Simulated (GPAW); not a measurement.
# GaP (P6_3mc) in GPAW: notebook

The runs below take GaP through relaxation of cell and atoms, with PBE+D4, WC.

All numbers are computed with GPAW 26.7.0; they aren't measurements. Logs are shortened: lines on timing, memory, paths and dates and some standing lists are left out, and cuts for length are marked. The log counts tension as positive stress, the text compression.

### 1 The structure

The structure is hexagonal, space group P6_3mc (No. 186). The conventional cell has a = 3.842 Å, b = 3.842 Å, c = 6.333 Å, α = 90.00°, β = 90.00°, γ = 120.00°. Around Ga (site symmetry 3m) lie 4 P at 2.36 to 2.37 Å. P (site symmetry 3m) is surrounded by 4 Ga at 2.36 to 2.37 Å.

Measurements of this composition are mostly on another form, of space group No. 216.

### 2 Relaxation of cell and atoms, PBE+D4

run.py

```python
from ase.calculators.mixing import SumCalculator
from ase.filters import FrechetCellFilter
from ase.io import read, write
from ase.optimize import BFGS
from dftd4.ase import DFTD4
from gpaw import GPAW, PW

atoms = read('GaP.xyz')

calc = GPAW(mode=PW(600),
            xc='PBE',
            kpts={'size': (6, 6, 3), 'gamma': True},
            occupations={'name': 'fermi-dirac', 'width': 0.05},
            nbands=18,
            convergence={'density': 1e-05, 'energy': 1e-05},
            maxiter=150,
            txt='gpaw.txt')
atoms.calc = SumCalculator([calc, DFTD4(method='pbe')])
opt = BFGS(FrechetCellFilter(atoms), trajectory='relax.traj', logfile='-')
done = opt.run(fmax=0.02, steps=40)
calc.write('gs.gpw')
write('result.traj', atoms)
print('Converged:', done)
print('Cell:', atoms.cell.cellpar().round(4))
print('Volume:', round(atoms.get_volume(), 4))
print(atoms.get_scaled_positions().round(5))
```

GaP.xyz

```xyz
4
Lattice="3.8417188846 0.0000000000 0.0000000000 -1.9208594423 3.3270261483 0.0000000000 0.0000000000 0.0000000000 6.3329327300" Properties=species:S:1:pos:R:3 pbc="T T T"
Ga    -0.0000000002      2.2180174323      0.0003450815
Ga     1.9208594425      1.1090087160      3.1668114465
P     -0.0000000002      2.2180174323      2.3681717595
P      1.9208594425      1.1090087160      5.5346381245
```

Potentials or basis: GPAW PAW data sets (gpaw-data 1.2.1), pw.

Command:

```
$ OMP_NUM_THREADS=1 python run.py
```

gpaw.txt:

```text
__  _  _
 | _ |_)|_||  |
 |__||  | ||/\| - 26.7.0

Input parameters:
  mode=PW(ecut=600.0),
  convergence={'density': 1e-05, 'energy': 1e-05},
  kpts=MonkhorstPack(size=(6, 6, 3), gamma=True),
  maxiter=150,
  nbands=18,
  occupations=Occupations(name='fermi-dirac', width=0.05),
  xc=XC(name='PBE')

Diagonalizing LCAO Hamiltonian
Converting LCAO to pw mode

            P

            Ga
        P

        Ga

Atoms  # Å, Bohr magnetons
|   | symbol |         x |        y |        z |    initial magnetic moments |
|---|--------|-----------|----------|----------|-----------------------------|
| 0 |     Ga | -0.000000 | 2.218017 | 0.000345 | ( 0.0000,  0.0000,  0.0000) |
| 1 |     Ga |  1.920859 | 1.109009 | 3.166811 | ( 0.0000,  0.0000,  0.0000) |
| 2 |      P | -0.000000 | 2.218017 | 2.368172 | ( 0.0000,  0.0000,  0.0000) |
| 3 |      P |  1.920859 | 1.109009 | 5.534638 | ( 0.0000,  0.0000,  0.0000) |

Unit cell  # Å
| periodic |         x |        y |        z |  lengths |     angles |
|----------|-----------|----------|----------|----------|------------|
|      yes |  3.841719 | 0.000000 | 0.000000 | 3.841719 |  90.000000 |
|      yes | -1.920859 | 3.327026 | 0.000000 | 3.841719 |  90.000000 |
|      yes |  0.000000 | 0.000000 | 6.332933 | 6.332933 | 120.000000 |

Number of symmetries: 6
Symmetry operations  # r_c * U_cc + t_c -> r_c
|   | kind |            matrix            |
|---|------|------------------------------|
| 0 |  σ   |  1, 1, 0,  0,-1, 0,  0, 0, 1 |
| 1 |  E   |  1, 0, 0,  0, 1, 0,  0, 0, 1 |
| 2 |  C3  |  0, 1, 0, -1,-1, 0,  0, 0, 1 |
| 3 |  σ   |  0,-1, 0, -1, 0, 0,  0, 0, 1 |
| 4 |  σ   | -1, 0, 0,  1, 1, 0,  0, 0, 1 |
| 5 |  C3  | -1,-1, 0,  1, 0, 0,  0, 0, 1 |

BZ-sampling:
  Number of BZ points: 108
  Number of IBZ points: 17

  Monkhorst-Pack size: [6, 6, 3]
  Monkhorst-Pack shift: [0.08333333333333333, 0.08333333333333333, 0.0]

K-points  # in reciprocal-cell coordinates
|     |                                coordinates |     weight |
|-----|--------------------------------------------|------------|
|   0 | (  0.00000000,   0.00000000,   0.00000000) | 0.00925926 |
|   1 | (  0.00000000,   0.00000000,   0.33333333) | 0.01851852 |
|   2 | (  0.16666667,   0.00000000,  -0.33333333) | 0.05555556 |
|   3 | (  0.16666667,   0.00000000,   0.00000000) | 0.05555556 |
|   4 | (  0.16666667,   0.00000000,   0.33333333) | 0.05555556 |
|   5 | (  0.33333333,  -0.16666667,   0.00000000) | 0.05555556 |
|   6 | (  0.33333333,  -0.16666667,   0.33333333) | 0.11111111 |
|   7 | (  0.33333333,   0.00000000,  -0.33333333) | 0.05555556 |
|   8 | (  0.33333333,   0.00000000,   0.00000000) | 0.05555556 |
|   9 | (  0.33333333,   0.00000000,   0.33333333) | 0.05555556 |
| ... |                                            |            |
|  16 | (  0.50000000,   0.50000000,   0.33333333) | 0.05555556 |
[... 144 lines left out ...]
|          1 |        -5.605 |     2.000 |
|          2 |        -1.657 |     2.000 |
|          3 |         3.823 |     2.000 |
|          4 |         3.823 |     2.000 |
|          5 |         4.878 |     2.000 |
[... 8 lines left out ...]
|         14 |        10.613 |     0.000 |
|         15 |        12.965 |     0.000 |
|        ... |               |           |
|         17 |        13.517 |     0.000 |

Gap: 1.412 eV
Transition (v -> c):
  (s=0, k=0, n=7, [0.00, 0.00, 0.00]) -> (s=0, k=0, n=8, [0.00, 0.00, 0.00])
No difference between direct/indirect transitions

Stress tensor  # eV/Ang^3
|         x |         y |         z |
|-----------|-----------|-----------|
| -0.028755 | -0.000000 |  0.000000 |
| -0.000000 | -0.028755 |  0.000000 |
|  0.000000 |  0.000000 | -0.027917 |

Forces  # eV/Ang
|        x |       y |        z |
|----------|---------|----------|
|  0.00000 | 0.00000 |  0.01472 |  # Ga   0
| -0.00000 | 0.00000 |  0.01474 |  # Ga   1
|  0.00000 | 0.00000 | -0.01475 |  # P    2
|  0.00000 | 0.00000 | -0.01475 |  # P    3

Interpolating wave functions to new cell

            P

            Ga
        P

        Ga

Atoms  # Å, Bohr magnetons
|   | symbol |         x |        y |        z |    initial magnetic moments |
|---|--------|-----------|----------|----------|-----------------------------|
| 0 |     Ga | -0.000000 | 2.219318 | 0.000631 | ( 0.0000,  0.0000,  0.0000) |
| 1 |     Ga |  1.921986 | 1.109659 | 3.168870 | ( 0.0000,  0.0000,  0.0000) |
| 2 |      P | -0.000000 | 2.219318 | 2.369212 | ( 0.0000,  0.0000,  0.0000) |
| 3 |      P |  1.921986 | 1.109659 | 5.537452 | ( 0.0000,  0.0000,  0.0000) |

Unit cell  # Å
| periodic |         x |         y |         z |  lengths |     angles |
|----------|-----------|-----------|-----------|----------|------------|
|      yes |  3.843971 | -0.000000 | -0.000000 | 3.843971 |  90.000000 |
|      yes | -1.921986 |  3.328977 | -0.000000 | 3.843971 |  90.000000 |
|      yes | -0.000000 | -0.000000 |  6.336479 | 6.336479 | 120.000000 |

Number of symmetries: 6
Symmetry operations  # r_c * U_cc + t_c -> r_c
|   | kind |            matrix            |
|---|------|------------------------------|
| 0 |  σ   |  1, 1, 0,  0,-1, 0,  0, 0, 1 |
| 1 |  E   |  1, 0, 0,  0, 1, 0,  0, 0, 1 |
| 2 |  C3  |  0, 1, 0, -1,-1, 0,  0, 0, 1 |
| 3 |  σ   |  0,-1, 0, -1, 0, 0,  0, 0, 1 |
| 4 |  σ   | -1, 0, 0,  1, 1, 0,  0, 0, 1 |
| 5 |  C3  | -1,-1, 0,  1, 0, 0,  0, 0, 1 |
[... 182 lines left out ...]
Gap: 1.407 eV
Transition (v -> c):
  (s=0, k=0, n=7, [0.00, 0.00, 0.00]) -> (s=0, k=0, n=8, [0.00, 0.00, 0.00])
No difference between direct/indirect transitions

Stress tensor  # eV/Ang^3
|         x |         y |         z |
|-----------|-----------|-----------|
| -0.027593 | -0.000000 | -0.000000 |
| -0.000000 | -0.027593 | -0.000000 |
| -0.000000 | -0.000000 | -0.027008 |

Forces  # eV/Ang
|        x |        y |        z |
|----------|----------|----------|
| -0.00000 |  0.00000 |  0.00749 |  # Ga   0
|  0.00000 | -0.00000 |  0.00751 |  # Ga   1
| -0.00000 |  0.00000 | -0.00746 |  # P    2
|  0.00000 |  0.00000 | -0.00752 |  # P    3

Interpolating wave functions to new cell

            P

            Ga
        P

        Ga

Atoms  # Å, Bohr magnetons
|   | symbol |         x |        y |        z |    initial magnetic moments |
|---|--------|-----------|----------|----------|-----------------------------|
| 0 |     Ga | -0.000000 | 2.228048 | 0.002053 | ( 0.0000,  0.0000,  0.0000) |
| 1 |     Ga |  1.929546 | 1.114024 | 3.182551 | ( 0.0000,  0.0000,  0.0000) |
| 2 |      P | -0.000000 | 2.228048 | 2.376961 | ( 0.0000,  0.0000,  0.0000) |
| 3 |      P |  1.929546 | 1.114024 | 5.557451 | ( 0.0000,  0.0000,  0.0000) |

Unit cell  # Å
| periodic |         x |         y |         z |  lengths |     angles |
|----------|-----------|-----------|-----------|----------|------------|
|      yes |  3.859093 | -0.000000 | -0.000000 | 3.859093 |  90.000000 |
|      yes | -1.929546 |  3.342072 |  0.000000 | 3.859093 |  90.000000 |
|      yes | -0.000000 |  0.000000 |  6.360991 | 6.360991 | 120.000000 |

Number of symmetries: 6
Symmetry operations  # r_c * U_cc + t_c -> r_c
|   | kind |            matrix            |
|---|------|------------------------------|
| 0 |  σ   |  1, 1, 0,  0,-1, 0,  0, 0, 1 |
| 1 |  E   |  1, 0, 0,  0, 1, 0,  0, 0, 1 |
| 2 |  C3  |  0, 1, 0, -1,-1, 0,  0, 0, 1 |
| 3 |  σ   |  0,-1, 0, -1, 0, 0,  0, 0, 1 |
| 4 |  σ   | -1, 0, 0,  1, 1, 0,  0, 0, 1 |
| 5 |  C3  | -1,-1, 0,  1, 0, 0,  0, 0, 1 |
[... 183 lines left out ...]
Gap: 1.377 eV
Transition (v -> c):
  (s=0, k=0, n=7, [0.00, 0.00, 0.00]) -> (s=0, k=0, n=8, [0.00, 0.00, 0.00])
No difference between direct/indirect transitions

Stress tensor  # eV/Ang^3
|         x |         y |         z |
|-----------|-----------|-----------|
| -0.020180 | -0.000000 |  0.000000 |
| -0.000000 | -0.020180 |  0.000000 |
|  0.000000 |  0.000000 | -0.020661 |

Forces  # eV/Ang
|        x |        y |        z |
|----------|----------|----------|
| -0.00000 | -0.00000 | -0.02793 |  # Ga   0
|  0.00000 |  0.00000 | -0.02785 |  # Ga   1
| -0.00000 | -0.00000 |  0.02799 |  # P    2
|  0.00000 |  0.00000 |  0.02779 |  # P    3

Diagonalizing LCAO Hamiltonian
Converting LCAO to pw mode

            P

            Ga
        P

        Ga

Atoms  # Å, Bohr magnetons
|   | symbol |         x |        y |        z |    initial magnetic moments |
|---|--------|-----------|----------|----------|-----------------------------|
| 0 |     Ga | -0.000000 | 2.228306 | 0.001763 | ( 0.0000,  0.0000,  0.0000) |
| 1 |     Ga |  1.929769 | 1.114153 | 3.182847 | ( 0.0000,  0.0000,  0.0000) |
| 2 |      P | -0.000000 | 2.228306 | 2.377689 | ( 0.0000,  0.0000,  0.0000) |
| 3 |      P |  1.929769 | 1.114153 | 5.558760 | ( 0.0000,  0.0000,  0.0000) |

Unit cell  # Å
| periodic |         x |         y |         z |  lengths |     angles |
|----------|-----------|-----------|-----------|----------|------------|
|      yes |  3.859539 | -0.000000 | -0.000000 | 3.859539 |  90.000000 |
|      yes | -1.929769 |  3.342459 |  0.000000 | 3.859539 |  90.000000 |
|      yes | -0.000000 |  0.000000 |  6.362159 | 6.362159 | 120.000000 |

Number of symmetries: 2
Symmetry operations  # r_c * U_cc + t_c -> r_c
|   | kind |            matrix            |
|---|------|------------------------------|
| 0 |  E   |  1, 0, 0,  0, 1, 0,  0, 0, 1 |
| 1 |  σ   |  0,-1, 0, -1, 0, 0,  0, 0, 1 |

BZ-sampling:
  Number of BZ points: 108
  Number of IBZ points: 34
[... 181 lines left out ...]
Gap: 1.377 eV
Transition (v -> c):
  (s=0, k=0, n=7, [0.00, 0.00, 0.00]) -> (s=0, k=0, n=8, [0.00, 0.00, 0.00])
No difference between direct/indirect transitions

Stress tensor  # eV/Ang^3
|         x |         y |         z |
|-----------|-----------|-----------|
| -0.020044 |  0.000000 | -0.000000 |
|  0.000000 | -0.020044 |  0.000000 |
| -0.000000 |  0.000000 | -0.020218 |

Forces  # eV/Ang
|        x |        y |        z |
|----------|----------|----------|
| -0.00000 |  0.00000 | -0.02102 |  # Ga   0
|  0.00000 | -0.00000 | -0.02111 |  # Ga   1
| -0.00000 |  0.00000 |  0.02092 |  # P    2
|  0.00000 | -0.00000 |  0.02116 |  # P    3

# Writing to gs.gpw (mode='')
```

It took 74 s on 1 thread of Arm Neoverse V1, shared host; peak memory 0.24 GiB.

Results:

```
Free energy                            : -19.6742 eV
Relaxed volume                         : 20.52 Å³/atom
Relaxed cell                           : a = 3.860 Å, b = 3.860 Å, c = 6.362 Å, α = 90.00°, β = 90.00°, γ = 120.00°
Space group after relaxing (to 0.05 Å) : P6_3mc (No. 186)
Energy gained by relaxing              : 1.2 meV/atom
Ionic steps                            : 4
Pressure after relaxing                : 0.0 GPa
Largest force after relaxing           : 0.016 eV/Å
Band gap on the k mesh                 : 1.38 eV, direct
Dispersion energy per atom             : -0.407 eV
```

Forces in eV/Å, atoms in the order of the input:
```
Ga   0.000  0.000 -0.016
Ga   0.000  0.000 -0.016
P    0.000  0.000  0.016
P    0.000  0.000  0.016
```

The path:
| step | energy change (eV) | largest force (eV/Å) | pressure (GPa) | volume (Å³) |
| --- | --- | --- | --- | --- |
| 1 | 0.0000 | 0.0200 | 1.28 | 80.94 |
| 2 | -0.0011 | 0.0128 | 1.12 | 81.08 |
| 3 | -0.0046 | 0.0227 | 0.05 | 82.04 |
| 4 | -0.0046 | 0.0159 | 0.02 | 82.07 |

Final structure:
```
Ga P
1.0
     3.85954    0.00000    0.00000
    -1.92977    3.34246    0.00000
     0.00000    0.00000    6.36216
Ga P
2 2
Direct
  0.33333 0.66667 0.00028
  0.66667 0.33333 0.50028
  0.33333 0.66667 0.37372
  0.66667 0.33333 0.87372
```

Caveat: the data sets keep Ga 3d, Li 1s and Be 1s frozen, and some such compounds lay over 1.5 % in volume off other programs; the real-space grid changes only in steps as the cell moves; an odd mesh through Γ misses points on the zone boundary, where band edges often lie.

### 3 Relaxation of cell and atoms, WC

run.py

```python
from ase.filters import FrechetCellFilter
from ase.io import read, write
from ase.optimize import FIRE
from gpaw import GPAW, PW, setup_paths

setup_paths.insert(0, '.')

atoms = read('GaP.cif')

calc = GPAW(mode=PW(600),
            xc='WC',
            kpts={'size': (6, 6, 3), 'gamma': True},
            occupations={'name': 'fermi-dirac', 'width': 0.05},
            nbands=18,
            convergence={'density': 1e-06, 'energy': 1e-06, 'eigenstates': 1e-10},
            maxiter=150,
            txt='gpaw.txt')
atoms.calc = calc
opt = FIRE(FrechetCellFilter(atoms), trajectory='relax.traj', logfile='-')
done = opt.run(fmax=0.02, steps=60)
calc.write('gs.gpw')
write('result.traj', atoms)
print('Converged:', done)
print('Cell:', atoms.cell.cellpar().round(4))
print('Volume:', round(atoms.get_volume(), 4))
print(atoms.get_scaled_positions().round(5))
```

GaP.cif

```cif
data_GaP
_cell_length_a 3.84171888
_cell_length_b 3.84171888
_cell_length_c 6.33293273
_cell_angle_alpha 90.00000000
_cell_angle_beta 90.00000000
_cell_angle_gamma 120.00000000
_space_group_name_H-M_alt 'P6_3mc'
_space_group_name_Hall 'P 6c -2c'
_space_group_IT_number 186
loop_
_space_group_symop_operation_xyz
'x,y,z'
'x-y,x,z+1/2'
'-y,x-y,z'
'-x,-y,z+1/2'
'-x+y,-x,z'
'y,-x+y,z+1/2'
'y,x,z+1/2'
'x,x-y,z'
'x-y,-y,z+1/2'
'-y,-x,z'
'-x,-x+y,z+1/2'
'-x+y,y,z'
loop_
_atom_site_label
_atom_site_type_symbol
_atom_site_symmetry_multiplicity
_atom_site_Wyckoff_symbol
_atom_site_fract_x
_atom_site_fract_y
_atom_site_fract_z
_atom_site_occupancy
Ga1 Ga 2 b 0.3333333333 0.6666666667 0.0000544900 1
P1 P 2 b 0.3333333333 0.6666666667 0.3739455100 1
```

Potentials or basis: PAW data sets generated in the run's folder for this functional, pw.

Command:

```
$ gpaw-setup -f WC Ga P
$ OMP_NUM_THREADS=1 python run.py
```

Run time: 95 s. Hardware: 1 thread of Arm Neoverse V1, shared host; peak memory 0.2 GiB.

The run converged. Its results:

```yaml
Free_energy: -19.4335 eV
Relaxed_volume: 20.58 Å³/atom
Relaxed_cell: a = 3.864 Å, b = 3.864 Å, c = 6.367 Å, α = 90.00°, β = 90.00°, γ = 120.00°
Space_group_after_relaxing_to_0.05_Å: P6_3mc (No. 186)
Energy_gained_by_relaxing: 1.5 meV/atom
Ionic_steps: 6
Pressure_after_relaxing: -0.1 GPa
Largest_force_after_relaxing: 0.009 eV/Å
Band_gap_on_the_k_mesh: 1.25 eV, direct
```

Forces on the atoms (eV/Å):
```
Ga   0.000  0.000 -0.009
Ga   0.000  0.000 -0.009
P    0.000  0.000  0.009
P    0.000  0.000  0.009
```

The path:
```csv
step,energy change (eV),largest force (eV/Å),pressure (GPa),volume (Å³)
1,0.0000,0.0104,1.48,80.94
2,-0.0010,0.0072,1.34,81.06
3,-0.0027,0.0019,1.09,81.27
4,-0.0045,0.0041,0.75,81.58
5,-0.0058,0.0086,0.35,81.94
6,-0.0062,0.0087,-0.06,82.33
```

Final structure:
```cif
data_structure
_symmetry_space_group_name_H-M 'P 1'
_symmetry_Int_Tables_number 1
_cell_length_a 3.8640
_cell_length_b 3.8640
_cell_length_c 6.3673
_cell_angle_alpha 90.000
_cell_angle_beta 90.000
_cell_angle_gamma 120.000
_cell_volume 82.33
loop_
_atom_site_label
_atom_site_type_symbol
_atom_site_fract_x
_atom_site_fract_y
_atom_site_fract_z
_atom_site_occupancy
Ga1 Ga 0.33333 0.66667 0.00013 1
Ga2 Ga 0.66667 0.33333 0.50013 1
P1 P 0.33333 0.66667 0.37387 1
P2 P 0.66667 0.33333 0.87387 1
```

Levels at points of the mesh, in eV from the valence-band top:
```csv
k point,band 4,band 5,band 6,band 7,band 8,band 9,band 10,band 11,band 12,band 13
"(0.00, 0.00, 0.00)",-1.23,-1.23,-0.19,0.00,0.00,1.25,1.64,3.62,3.62,4.00
"(0.50, 0.50, 0.00)",-5.65,-4.16,-2.70,-2.46,-1.18,1.44,2.77,3.72,4.59,5.79
```

Caveat: the data sets keep Ga 3d, Li 1s and Be 1s frozen, and some such compounds lay over 1.5 % in volume off other programs; the real-space grid changes only in steps as the cell moves; an odd mesh through Γ misses points on the zone boundary, where band edges often lie.
